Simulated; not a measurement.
The system is HfPbO3.

```
Pb Hf O
1.0
     4.15548    0.00000    0.00000
     0.00000    4.15548    0.00000
     0.00000    0.00000    4.15548
Pb Hf O
1 1 3
Direct
  0.00000 0.00000 0.00000
  0.50000 0.50000 0.50000
  0.50000 0.50000 0.00000
  0.50000 0.00000 0.50000
  0.00000 0.50000 0.50000
```

The cell comes from a database or a generator and needn't be the stable form of this composition.

A run of the program on this cell left the log below. Logs are shortened: lines on timing, memory, paths and dates and some standing lists are left out, and cuts for length are marked.

```text
Warning: RAYON_NUM_THREADS=2 ignored (pool sized by the plan → 2); use --threads N
Engine: dft, aarch64-unknown-linux-gnu
Pseudopotentials: kind: paw
Pseudopotential: Pb, paw, valence charge 14, recommended cutoff 420 eV (normal), Pb.paw
Pseudopotential: Hf, paw, valence charge 26, recommended cutoff 420 eV (normal), Hf.paw
Pseudopotential: O, paw, valence charge 6, recommended cutoff 420 eV (normal), O.paw
Functional definition: PBEsol
  exchange = pbesol_x
  correlation = pbesol_c
Crystal: 5 atoms, lattice volume = 71.757 Å³
Basis set: ecut = 420 eV, 1365 PW (Γ), exchange–correlation on 60×60×60 points (8 copies of the dense FFT grid, shifted against one another)
Bands: 35, of which v1, the nominal top of the filled ones, is band 29 counted from 1 (28 counted from 0)
Symmetry: 48 space group operations
Space group: Pm-3m (ITA 221), of the structure as read, at distance tolerance 4.2e-5 Å
k-points: 20 of 343
Non-local potential: Pb, projectors of the file, l = 0: 2, l = 1: 2, l = 2: 2, l = 3: 2
Non-local potential: Hf, projectors of the file, l = 0: 3, l = 1: 2, l = 2: 2, l = 3: 3
Non-local potential: O, projectors of the file, l = 0: 2, l = 1: 2, l = 2: 1
PAW form: soft (Blöchl's): semilocal exchange-correlation on the pseudo side does not see the compensation charge
PAW frozen core: Pb, regenerated for the run's functional, and the local potential with it (the file was generated under x = pbe(κ = 0.804, μ = 0.2195149727645171), c = pbe(β = 0.06672455060314922))
PAW frozen core: Hf, regenerated for the run's functional, and the local potential with it (the file was generated under x = pbe(κ = 0.804, μ = 0.2195149727645171), c = pbe(β = 0.06672455060314922))
PAW frozen core: O, regenerated for the run's functional, and the local potential with it (the file was generated under x = pbe(κ = 0.804, μ = 0.2195149727645171), c = pbe(β = 0.06672455060314922))
[... 110 lines left out ...]
  E_aug_tail   = 0.007467  (compensation charges beyond the density's cutoff)
  E_ewald      = -6771.061827
  E_core_change = 1.419072  (= ΣΔE_core)
  E_smearing   = -0.000000  (= −TS)
  E_closure    = 0.000000  (closes the sum)
  Σ components = -29040.467103   (vs F -29040.467103, Δ=0.00e0)
--- Forces (eV/Å), atoms counted from 1 ---
  atom   1  Pb     0.00000000    -0.00000000    -0.00000000
  atom   2  Hf     0.00000000     0.00000000    -0.00000000
  atom   3  O      0.00000000    -0.00000000     0.00000000
  atom   4  O     -0.00000000     0.00000000     0.00000000
  atom   5  O      0.00000000     0.00000000     0.00000000
  max |Σ_I F_I| component: 1.34e-29 eV/Å
--- Stress (GPa, compression-positive) ---
       -0.004960       0.000000       0.000000
        0.000000      -0.004960      -0.000000
        0.000000      -0.000000      -0.004960
  P = ⅓ Tr σ = -0.0050 GPa (-0.050 kbar)
--- Band table (eV; the first three rows and the last of 20) ---
  k-point 0: bands = ["-48.1559", "-17.0122", "-17.0122", "-17.0122", "-5.6157", "-4.8920", "-4.8920", "-4.0901", "-4.0901", "-4.0901", "-3.9432", "-3.9432", "1.9784", "1.9784", "1.9784", "2.0224", "2.0224", "2.0224", "2.0276", "5.3406", "8.7255", "8.7255", "8.7255", "10.4810", "10.4810", "10.4810", "11.1306", "11.1306", "11.1306", "15.6952", "15.6952", "15.6952", "18.1013", "18.1013", "18.1013"]
  k-point 1: bands = ["-48.1558", "-17.0424", "-17.0113", "-17.0113", "-5.5224", "-4.8627", "-4.8042", "-4.0945", "-4.0945", "-4.0897", "-3.9747", "-3.9269", "1.9796", "1.9796", "1.9897", "2.0222", "2.0244", "2.0244", "2.0276", "5.1414", "8.7606", "8.7606", "8.8482", "10.3304", "10.3304", "10.4323", "10.6468", "11.0832", "11.0832", "15.7053", "16.0933", "16.0933", "17.0214", "18.0250", "18.0250"]
  k-point 2: bands = ["-48.1555", "-17.1090", "-17.0092", "-17.0092", "-5.3517", "-4.7880", "-4.5699", "-4.1043", "-4.1043", "-4.0888", "-4.0545", "-3.8667", "1.9821", "1.9821", "2.0215", "2.0217", "2.0275", "2.0293", "2.0293", "4.7788", "8.2956", "8.8311", "8.8311", "10.0038", "10.0038", "10.3270", "10.6257", "11.0625", "11.0625", "15.3840", "15.7281", "16.7122", "16.7122", "18.1331", "18.1331"]
  k-point 19: bands = ["-48.1541", "-17.1497", "-17.1496", "-17.1496", "-4.5189", "-4.4924", "-4.4924", "-4.0613", "-4.0613", "-3.5676", "-3.5455", "-3.5455", "2.0203", "2.0417", "2.0417", "2.0420", "2.1086", "2.1125", "2.1125", "5.1844", "6.9016", "6.9016", "7.1450", "7.4872", "7.6791", "7.6791", "11.3646", "11.3646", "11.3904", "16.7611", "17.2214", "17.2214", "19.3725", "19.4163", "19.4163"]
--- Relaxed structure (5 steps of the walk, 5 accepted, 2 SCFs on fresh bases) ---
  F+E_penalty+E_count = -29040.46710320 eV   max|allowed force component| = 1.835e-29 eV/Å   (the final SCF, on the basis selected at the relaxed cell)
  cell:  # Å, volume = 69.8762 Å³
    - [4.11885333285503, -5.520999173910076e-33, 6.419766481290786e-34]
    - [-5.264208514658445e-33, 4.11885333285503, 2.0061770254033706e-33]
    - [3.851859888774472e-34, 2.0061770254033706e-33, 4.11885333285503]
  atoms:
    - { symbol: Pb, position: [-6.797521759032308e-35, -5.994178278612047e-34, -3.151578270199316e-34] }
    - { symbol: Hf, position: [0.5, 0.5, 0.5] }
    - { symbol: O, position: [0.5, 0.5, 2.471826094276017e-35] }
    - { symbol: O, position: [0.5, 5.129039145619037e-34, 0.5] }
    - { symbol: O, position: [-4.696469579116275e-34, 0.5, 0.5] }
```

**Question.** What input gives this log?

**Answer.** Relaxation of cell and atoms with PBEsol, no spin polarisation. The files as run (others can give the same):

input.yaml
```yaml
crystal:
  lattice:
    - [4.155481, 0.0, 0.0]
    - [0.0, 4.155481, 0.0]
    - [0.0, 0.0, 4.155481]
  atoms:
    - { symbol: Pb, position: [0.0, 0.0, 0.0] }
    - { symbol: Hf, position: [0.5, 0.5, 0.5] }
    - { symbol: O, position: [0.5, 0.5, 0.0] }
    - { symbol: O, position: [0.5, 0.0, 0.5] }
    - { symbol: O, position: [0.0, 0.5, 0.5] }
hamiltonian:
  xc: pbesol
  pseudopotentials: { kind: paw }
kpoints:
  mp_grid: { grid: [7, 7, 7] }
scf:
  occupations: { method: fermi_dirac, width: 0.05 }
output:
  forces: true
  stress: true
  eigenvalues: true
relax:
  f_tol: 0.01
  max_steps: 40
  cell: { stress_tol: 0.05 }
```

Potentials or basis: built-in PAW.
The run is started by
```console
$ dft run input.yaml --threads 2 --pin off --max-ram 5632MiB --backend cpu --events-out ev --progress --plain --runs-dir out
```

Caveat: odd divisions of the mesh miss points on the zone boundary, where band edges often lie, so the gap on the mesh can be too wide; the plane-wave basis is chosen anew once the cell has moved, so the energies of steps on either side of that aren't comparable; the pressure holds a Pulay correction of +0.6 GPa for the finite cutoff; spin-orbit coupling is left out, which as a rule narrows the gap of such compounds by several tenths of an eV; the PAW data sets come from PBE, with cores solved anew for the run's functional, which leaves a small shift of forces and pressure.

The PBEsol cell relaxation behind this (5 atoms in its input) took 15 s on 2 threads of Arm Neoverse V1, with a peak memory of 0.4 GiB. The host was shared with other jobs. The program was a development build.
